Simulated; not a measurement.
**ScGa3 as a strained film**

The calculation used an electronic-structure code, DFT PBEsol, scalar-relativistic, plane waves, PAW. Run with 420 eV cutoff, 14×14×14 k-mesh, Gaussian smearing of 0.10 eV, no spin polarisation.

The relaxed crystal:

```
CELL_PARAMETERS angstrom
4.04857 0.00000 0.00000
0.00000 4.04857 0.00000
0.00000 0.00000 4.04857
ATOMIC_POSITIONS crystal
Sc 0.00000 0.00000 0.00000
Ga 0.00000 0.50000 0.50000
Ga 0.50000 0.00000 0.50000
Ga 0.50000 0.50000 0.00000
```

The a-b plane is strained alike in both directions, as on a substrate, while c and the atoms relax within the symmetry that the strain leaves. Stress is positive in compression; energies are free energies at the smearing used, per atom. In a metal the modulus and the response of c depend on the k mesh and the smearing, and in simple metals such as Al they can be off by tens of per cent.

| strain (%) | c (Å) | σ in plane (GPa) | ΔE (meV/atom) |
| --- | --- | --- | --- |
| -3.0 | 4.1280 | 5.87 | 17.01 |
| -2.0 | 4.0966 | 3.72 | 7.20 |
| -1.0 | 4.0689 | 1.73 | 1.63 |
| +0.0 | 4.0486 | -0.16 | 0.00 |
| +1.0 | 4.0201 | -1.73 | 1.94 |
| +2.0 | 3.9946 | -3.14 | 7.05 |
| +3.0 | 3.9683 | -4.33 | 14.88 |

**Question.** Get the biaxial modulus twice, from the stresses and from the energies of the innermost pair.

**Answer.** From stress: M = −Δσ/Δε = (1.73 − (-1.73)) / 0.020 = 173 GPa. Two in-plane directions each store σε/2, so the energy density is Mε²: M = (mean ΔE)/(V ε²) = 1.79 meV / (16.590 Å³ × 0.010²) × 0.16022 GPa Å³/meV = 172 GPa. The two agree.

**Question.** How well does Mε², with M from the stresses, predict the outermost points?

**Answer.** 16.1 meV predicted against 17.0 computed at -3.0 %; 16.1 meV predicted against 14.9 computed at +3.0 %. Compression costs more than stretching, the usual sign of bonds that stiffen as they shorten.

**Question.** How does c respond, and up to what thickness can a film with 1 % or 2 % misfit stay coherent on a thick substrate?

**Answer.** c answers with ε_c = −0.60 ε. In an isotropic solid that ratio is 2ν/(1 − ν), so ν = r/(2 + r) = 0.23. A film of thickness h stores Mε²h per area, 17.3 mJ/m² per nm at 1 %. The Matthews–Blakeslee balance for pure edge misfit dislocations, h = b/(8πf(1 + ν)) × (ln(h/b) + 1), with b taken as the in-plane vector a = 4.05 Å, solved by iteration, gives 4.4 nm at f = 1 % and 1.5 nm at 2 %. This is an isotropic estimate in which the moduli cancel; the real Burgers vector, glide system, anisotropy and slow kinetics can shift it by a factor of a few, mostly upward.

Cost: 7 runs of about 13 core-minutes in all, on Arm Neoverse V1 (shared hosts).